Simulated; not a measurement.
The calculation used DFT PBE, scalar-relativistic, plane waves, PAW. Cutoff 420 eV, Γ-centred meshes of about 0.25 Å⁻¹ or finer for metals and 0.3 Å⁻¹ for insulators (2π included), Gaussian smearing. No spin polarisation.

Relaxed structures of Li2O, with energies over the first row. Coordination counts O atoms around Li (those within 1.25 times the shortest such distance or 1.15 times the sum of covalent radii; a plus sign parts nearer from farther groups).

```csv
#,form,sites,V (Å³/atom),coordination,ΔE (meV/atom)
1,"anti-fluorite type, Fm-3m",Li 8c; O 4a,8.2,Li 4,0
2,"anti-anatase type, I4_1/amd",Li 8e; O 4b,11.0,Li 3,69
3,Cmce,Li 8f; O 4a,8.3,Li 3+1,133
```

A further structure, relaxed alike:

```
Li O
1.0
     4.32451    0.00000    0.00000
     0.00000    4.32451    0.00000
     0.00000    0.00000    3.08274
Li O
4 2
Direct
  0.31179 0.31179 0.00000
  0.68820 0.68820 0.00000
  0.81180 0.18821 0.50000
  0.18821 0.81180 0.50000
  0.00000 0.00000 0.00000
  0.50000 0.50000 0.50000
```

Q: Place it among the others.

A: It falls between rows 1 and 2, 49 meV/atom above row 1, with space group P4_2/mnm (No. 136) and 9.6 Å³/atom; it is of the anti-rutile type. Counting O atoms around Li, this cell has Li 3 and row 1 has Li 4. Li is surrounded by 3 O at 1.91–1.92 Å, 1 Li at 2.30 Å and 8 Li at 2.71 Å; O has 6 Li at 1.91–1.92 Å.

With atoms moved at random, row 1, row 2 and the further cell came back. Row 3 had no clear such test and can be a saddle point. Row 1 has the structure into which a cell as deposited in COD relaxes.

Wall time of the runs, where recorded: PBE cell relaxation (5 runs, 3 to 6 atoms), 2.3 to 27 s each on one thread; PBE phonon run, 29 s on 3 threads. They ran on Arm Neoverse V2. Launch command of the longest: `dft run input.yaml --threads 3 --pin off --max-ram 7680MiB --backend cpu --events-out ev --progress --plain --runs-dir out`. The times give a sense of scale, and aren't a controlled comparison. The hosts were shared, so the times are rough. The program was a development build.
